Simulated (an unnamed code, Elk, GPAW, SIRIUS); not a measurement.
Equation of state of Pb under PBEsol

```cif
data_structure
_symmetry_space_group_name_H-M 'Fd-3m:1'
_symmetry_Int_Tables_number 227
_cell_length_a 6.8780
_cell_length_b 6.8780
_cell_length_c 6.8780
_cell_angle_alpha 90.000
_cell_angle_beta 90.000
_cell_angle_gamma 90.000
_cell_volume 325.38
loop_
_atom_site_label
_atom_site_type_symbol
_atom_site_symmetry_multiplicity
_atom_site_Wyckoff_symbol
_atom_site_fract_x
_atom_site_fract_y
_atom_site_fract_z
_atom_site_occupancy
Pb1 Pb 8 b 0.25000 0.75000 0.25000 1
```

This isn't the form of Pb at room conditions, which is fcc.

The cell was scaled at fixed shape and fractions and run with SIRIUS, PseudoDojo 0.4.1 PBEsol standard (scalar relativistic), cutoff 765 eV; PBEsol, k mesh 7 × 7 × 7 on the cell of 2 atoms, fermi-dirac occupations of 0.05 eV, no spin polarisation, no spin-orbit coupling. Energies are those that the program minimises, any entropy of the smearing included. For a metal such a mesh isn't converged to the digits shown.

```tsv
V (Å³/atom)	energy over the lowest row (meV/atom)
38.2318	25.67
39.0452	13.38
39.8587	5.30
40.6721	?
41.4855	0.00
42.2990	2.01
43.1124	6.68
```

Question: Fit the third-order Birch-Murnaghan form, give V0, B0 and B′, and predict the energy left open.

Answer: With y = (V0/V)^(2/3), E = E0 + (9 V0 B0/16) [(y - 1)³ B′ + (y - 1)² (6 - 4y)]. Least squares through the rows shown give V0 = 41.3309 Å³/atom, E0 = -0.05 meV, B0 = 30.50 GPa (1 eV/Å³ = 160.218 GPa) and B′ = 4.81, with a largest miss of 0.01 meV. At V = 40.6721 the form with these constants gives 0.98 meV; the run gave 0.98 meV an atom. Other set-ups at this level, from all their volumes (Å³/atom, GPa): Elk, all-electron APW+lo, large basis: V0 41.328, B0 30.33; GPAW, PAW data sets generated for this functional: V0 40.852, B0 31.08; the unnamed code, all-electron LAPW, scalar-relativistic: V0 41.265, B0 30.41.

Wall-clock times with 2 atoms in the input: PBEsol equation of state in the unnamed code, 1.8 min on one thread. Each time covers all that its run computed. The hosts were shared, so the times are rough. The unnamed code was a development build.
